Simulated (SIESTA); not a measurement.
ZnSO4:

```
Zn S O
1.0
     0.00000    3.87280    3.87280
     3.87280    0.00000    3.87280
     3.87280    3.87280    0.00000
Zn S O
1 1 4
Direct
  0.75000 0.75000 0.75000
  0.00000 0.00000 0.00000
  0.32488 0.89171 0.89171
  0.89171 0.32488 0.89171
  0.89171 0.89171 0.89171
  0.89171 0.89171 0.32488
```

The cell comes from a database or a generator and needn't be the stable form of this composition.

Base run:

| Item | Value |
| --- | --- |
| Program | SIESTA 5.4.2 |
| Functional | PBEsol |
| Potentials or basis | PseudoDojo 0.4 standard (PBEsol files) |
| Basis | DZP (energy shift 0.003 Ry; two zetas on semicore shells) |
| Grid cutoff | 800 Ry |
| Energy shift | 0.003 Ry |
| k mesh | 6 × 6 × 6 |
| Occupations | fermi-dirac, width 0.05 eV |
| Spin | no spin polarisation |

Its results: band gap on the k mesh 5.10 eV, direct; pressure 5.4 GPa; largest force 1.995 eV/Å.

Problem. The run is repeated on the same cell with these changes: functional from PBEsol to LDA; potentials or basis from PseudoDojo 0.4 standard (PBEsol files) to PseudoDojo 0.4 standard (LDA files). What comes out?

Solution. Band gap on the k mesh 5.03 eV, direct; pressure 2.3 GPa; largest force 1.752 eV/Å.

Caveats: short orbitals over semicore shells can move pressures by several GPa; the valence orbitals were made in a potential fitted to the semicore shell under them, which widens gaps by tenths of an eV or more; the basis of atomic orbitals isn't converged, which shifts pressures, moduli and gaps; forces of over 1 eV/Å show positions far from the minimum, so gaps and moduli don't describe the material at rest.

Wall time of the runs with 6 atoms in the input: LDA band structure, 37 s; PBEsol band structure, 41 s. They ran on one thread of Arm Neoverse V1. Launch command of the longer: `siesta ZnSO4.fdf > ZnSO4.out 2>&1`. This isn't a like-for-like benchmark. The hosts were shared with other jobs.
